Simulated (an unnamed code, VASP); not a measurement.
## One calculation of SrH2O2, two programs

Contents of INCAR:

```
PREC = Accurate
ENCUT = 520
EDIFF = 1E-8
ISMEAR = -1
SIGMA = 0.02
LREAL = Auto
LASPH = T
NELM = 60
ALGO = Normal
ISIF = 2
LWAVE = F
LCHARG = F
GGA = PE
LEFG = T
NBANDS = 64
```

File KPOINTS:

```
regular mesh
0
Gamma
  2 5 4
```

The input POSCAR:

```
SrH2O2
1.0
    9.8383944900      0.0000000000      0.0000000000
    0.0000000000      3.9129556800      0.0000000000
    0.0000000000      0.0000000000      6.0105667700
Sr H O
4 8 8
Direct
    0.3404774400      0.7500000000      0.6024255800
    0.6595225600      0.2500000000      0.3975744200
    0.1595225600      0.2500000000      0.1024255800
    0.8404774400      0.7500000000      0.8975744200
    0.0264680400      0.7500000000      0.3712567000
    0.9735319600      0.2500000000      0.6287433000
    0.4735319600      0.2500000000      0.8712567000
    0.5264680400      0.7500000000      0.1287433000
    0.4079263200      0.2500000000      0.1849316900
    0.5920736800      0.7500000000      0.8150683100
    0.0920736800      0.7500000000      0.6849316900
    0.9079263200      0.2500000000      0.3150683100
    0.6248086700      0.7500000000      0.1269216400
    0.3751913300      0.2500000000      0.8730783600
    0.8751913300      0.2500000000      0.6269216400
    0.1248086700      0.7500000000      0.3730783600
    0.3936538900      0.2500000000      0.3457250600
    0.6063461100      0.7500000000      0.6542749400
    0.1063461100      0.7500000000      0.8457250600
    0.8936538900      0.2500000000      0.1542749400
```

Input for the unnamed code:

```yaml
crystal:
  lattice:
    - [9.83839449, 0.0, 0.0]
    - [0.0, 3.91295568, 0.0]
    - [0.0, 0.0, 6.01056677]
  atoms:
    - { symbol: Sr, position: [0.34047744, 0.75, 0.60242558] }
    - { symbol: Sr, position: [0.65952256, 0.25, 0.39757442] }
    - { symbol: Sr, position: [0.15952256, 0.25, 0.10242558] }
    - { symbol: Sr, position: [0.84047744, 0.75, 0.89757442] }
    - { symbol: H, position: [0.02646804, 0.75, 0.3712567] }
    - { symbol: H, position: [0.97353196, 0.25, 0.6287433] }
    - { symbol: H, position: [0.47353196, 0.25, 0.8712567] }
    - { symbol: H, position: [0.52646804, 0.75, 0.1287433] }
    - { symbol: H, position: [0.40792632, 0.25, 0.18493169] }
    - { symbol: H, position: [0.59207368, 0.75, 0.81506831] }
    - { symbol: H, position: [0.09207368, 0.75, 0.68493169] }
    - { symbol: H, position: [0.90792632, 0.25, 0.31506831] }
    - { symbol: O, position: [0.62480867, 0.75, 0.12692164] }
    - { symbol: O, position: [0.37519133, 0.25, 0.87307836] }
    - { symbol: O, position: [0.87519133, 0.25, 0.62692164] }
    - { symbol: O, position: [0.12480867, 0.75, 0.37307836] }
    - { symbol: O, position: [0.39365389, 0.25, 0.34572506] }
    - { symbol: O, position: [0.60634611, 0.75, 0.65427494] }
    - { symbol: O, position: [0.10634611, 0.75, 0.84572506] }
    - { symbol: O, position: [0.89365389, 0.25, 0.15427494] }
kpoints:
  mp_grid: { grid: [2, 5, 4] }
scf:
  occupations: { method: fermi_dirac, width: 0.02 }
hamiltonian:
  xc: pbe
  pseudopotentials: { kind: paw }
output:
  forces: true
  stress: true
  populations: true
  efg:
    quadrupole_moments_barn: { Sr: 0.305, H: 0.00285783, O: -0.02558 }
    contact_densities: true
```

The cell comes from a database or a generator and needn't be the stable form of this composition.

Alike in both runs: task electric field gradients; functional PBE; k mesh 2 × 5 × 4; occupations fermi-dirac, width 0.02 eV; no spin polarisation.

|  | VASP | unnamed code |
| --- | --- | --- |
| version | VASP 6.6.1 | unnamed code |
| potentials or method | VASP PAW PBE potentials, release 64 (Sr_sv, H, O) | plane-wave PAW, scalar-relativistic |
| plane-wave cutoff (eV) | 520 | 420 |
| valence electrons in the cell | 96 | 96 |

VASP gave:

* gap on the k mesh at the Fermi level (eV): 4.22
* pressure (GPa): 2.5
* largest component of the traceless stress (GPa): 0.73
* rms of the force components (eV/Å): 0.193
* Vzz of the field gradient on the site that differs most (V/Å²): 109.6

Problem. Which values does the unnamed code return?

Solution. gap on the k mesh at the Fermi level (eV): 4.24; pressure (GPa): 2.1; largest component of the traceless stress (GPa): 0.50; rms of the force components (eV/Å): 0.138; Vzz of the field gradient on the site that differs most (V/Å²): 111.3.

Atom by atom the forces differ by 0.058 eV/Å (rms over components). The unnamed code warned: «gradients_without_spin_orbit».

Caveats: an odd mesh through Γ misses points on the zone boundary, where band edges often lie.

Cost of the runs:

|  | unnamed code | VASP |
| --- | --- | --- |
| wall time | 10 s | not given |
| run on | 1 thread | 1 core |
| processor | AMD EPYC 9R45 (Zen 5) | Intel Xeon Platinum 8488C (Sapphire Rapids) |
| launch command | `dft run input.yaml --threads 1 --pin off --max-ram 2560MiB --backend cpu --events-out ev --progress --plain --runs-dir out` | `mpirun -np 1 vasp_std > vasp.out` |

Each run was timed once on a shared host, so it is rough. A run may also have computed things that aren't shown. The unnamed code was a development build.
